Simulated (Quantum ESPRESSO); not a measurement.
# InRh in Quantum ESPRESSO: the effect of target pressure

Crystal: InRh.

```xyz
2
Lattice="3.1960 0.0000 0.0000 0.0000 3.1960 0.0000 0.0000 0.0000 3.1960" Properties=species:S:1:pos:R:3 pbc="T T T"
In    1.5980    1.5980    1.5980
Rh    0.0000    0.0000    0.0000
```

Alike in all runs:

```yaml
Program: Quantum ESPRESSO 7.5
Task: relaxation of cell and atoms
Functional: PBEsol
Potentials_or_basis: GBRV 1.5 PBEsol
Cutoff: 871 eV
Density_cutoff: 7007 eV
k_mesh: 8 × 8 × 8
Occupations: fermi-dirac, width 0.05 eV
Spin: no spin polarisation
```

Each run relaxes the cell or the atoms first.

```tsv
target pressure	relaxed volume (Å³/atom)
0 GPa	16.06
2 GPa	15.89
5 GPa	15.65
10 GPa	?
20 GPa	14.69
30 GPa	14.20
```

Task: What does the run with target pressure 10 GPa give?

Result: Relaxed volume 15.29 Å³/atom.

Worked out: In Murnaghan's law V^(-B') rises as a straight line in P. The other rows fit best with B' = 4.5, V0 = 16.06 Å³/atom and B0 = 182 GPa, which gives 15.29 Å³/atom at 10 GPa, against the run's 15.29.

Runs at the PBE level aren't shown here.

Timing: 6 timed runs behind this (PBEsol cell relaxation; inputs of 2 atoms) took 64 to 92 s of wall time each (median 75 s), on 2 MPI ranks of Intel Xeon Platinum 8259CL (Skylake/Cascade Lake). Launch command: `OMP_NUM_THREADS=1 mpirun -n 2 pw.x -nk 2 -in pw.in > pw.out`. The hosts were shared with other jobs, which can slow a run.
